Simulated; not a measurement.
**GeS: F interstitial**

The calculation used an electronic-structure code, DFT PBE, scalar-relativistic, plane waves, PAW. Settings: 420 eV cutoff, 2×2×2 k-mesh, shifted by half a step, Gaussian smearing of 0.01 eV, collinear spin in charge 0 alone.

Host crystal, relaxed:

```
Ge S
1.0
    10.78541    0.00000    0.00000
     0.00000    3.66482    0.00000
     0.00000    0.00000    4.45824
Ge S
4 4
Cartesian
  9.4268 0.9162 1.6251
  1.3586 2.7486 2.8331
  6.7513 2.7486 3.8542
  4.0341 0.9162 0.6040
  7.0421 0.9162 2.2406
  3.7433 2.7486 2.2177
  9.1360 2.7486 0.0114
  1.6494 0.9162 4.4468
```

Supercell of 32 atoms, rows in host cell vectors: 0 2 -1; 0 -2 -1; -1 0 0. Atoms relax at the host's cell from a start displaced at random by 0.06 Å near the defect, so other minima may exist. The cell is small, so energies carry finite-size errors of tenths of an eV. The host's Kohn–Sham gap is 1.24 eV. Atoms are taken from and returned to the elements' standard states. Charged cells are corrected for image charges with the computed static dielectric tensor (mean 19.2) and aligned with the host's potential at far atoms (alignment terms reach 0.17 eV; the program doubts the alignment in some charges, where it is up to 0.17 eV). No band-filling term is added, and the Fermi level counts from the host's valence band top.

Starting moments were lost in some runs.

Defect: F interstitial set at (0.045, 0.750, 0.150) of the host cell. In charges 0, -1 some atom moved by up to 0.7 Å, so the relaxed defect can differ in kind from the start. Before relaxation its nearest neighbours are 1 S at 2.24 Å, 2 S at 2.27 Å, 1 Ge at 2.33 Å, 1 Ge at 2.45 Å.

```tsv
charge	E_f at the valence band top (eV)	over the neutral state (eV)	moment (μB)	largest move (Å)	atoms near the site
0	-1.07	0.00	0.00	0.70	1 Ge at 1.90 Å, 1 S at 2.56 Å, 1 Ge at 2.75 Å, 1 Ge at 2.77 Å, 2 S at 2.78 Å, 1 Ge at 2.88 Å
-1	-0.89	0.18	0.00	0.53	1 Ge at 1.94 Å, 1 S at 2.57 Å, 1 Ge at 2.66 Å, 2 S at 2.70 Å, 1 Ge at 2.70 Å, 1 Ge at 2.71 Å
```

Among the charges computed the stable one is 0 at the valence band top, changing to -1 at 0.18 eV. In charge 0 the cell has partly filled bands: a level of the defect may be part filled, the carrier may sit in the host's bands, or levels may cross between the k points, so transitions that involve it are doubtful. Other sites of the defect weren't tried.

Cost: 6 of the runs behind this (inputs of 2 to 33 atoms) took 1.4 s to 20 min of wall time each (median 16 s), on 1 to 10 threads of Arm Neoverse V1 or Intel Xeon Platinum 8259CL (Skylake/Cascade Lake), where recorded. Of these: PBE single point (32 atoms), 7.3 s on 4 threads; PBE relaxation (2 runs, 33 atoms), 4.8 to 20 min each on 4 threads. Launch command of the longest: `dft run input.yaml --threads 4 --pin off --max-ram 10240MiB --backend cpu --events-out ev --progress --plain --runs-dir out`. This isn't a like-for-like benchmark. Some machines were shared, so the times are rough. The program was a development build.
